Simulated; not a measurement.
Runs of the program on BaF2. The structure is hexagonal, space group P6_3/mmc (No. 194). Conventional cell: a = 4.455 Å, b = 4.455 Å, c = 6.217 Å, α = 90.00°, β = 90.00°, γ = 120.00°. Ba (site symmetry -6m2) has 3 F at 2.57 Å as nearest neighbours. F (site symmetry -6m2) is surrounded by 3 Ba at 2.57 Å. F (site symmetry -3m) has 6 Ba at 3.01 Å and 8 F at 3.01 to 3.11 Å as nearest neighbours. The cell comes from a database or a generator and needn't be the stable form of this composition.

```tsv
task	level	cell	cutoff (eV)	basis error allowed	gap on the mesh (eV)	pressure (GPa)
single point	PBEsol	atoms moved at random, drawn with an rms of 0.05 Å	246	0.001 eV/atom	5.79	-4.4
band structure	LDA	as given	216	0.002 eV/atom	5.69	-7.7
band structure	PBEsol	as given	217	0.002 eV/atom	5.80	-4.5
band structure	r2SCAN	as given	217	0.002 eV/atom	(a)	-3.2
single point	PBEsol	as given	237	0.001 eV/atom	5.80	-4.5
```

Alike in all rows: potentials or basis all-electron LAPW, scalar-relativistic; no spin polarisation; k mesh 7 × 7 × 5; smearing fermi-dirac 0.05 eV.

Question: Fill in the values left out.

Answer: (a) 6.77.

Caveats: spin-orbit coupling is left out, which moves the levels of the heavy elements; an odd mesh through Γ misses points on the zone boundary, where band edges often lie (some runs); the mesh misses the band edges, which the band path finds closer together (some runs).

A k mesh can miss the band edges, and the runs leave out spin-orbit coupling on Ba.

Wall times with 6 atoms in the input: LDA band structure, 17 s; PBEsol band structure, 17 s; r2SCAN band structure, 17 s; PBEsol single point (2 runs), 16 s to 1.7 min each. They ran on 4 threads of Arm Neoverse V2 or Intel Xeon at 2.5 GHz (Skylake/Cascade Lake). This isn't a like-for-like benchmark. The hosts were shared, and the program was a development build.
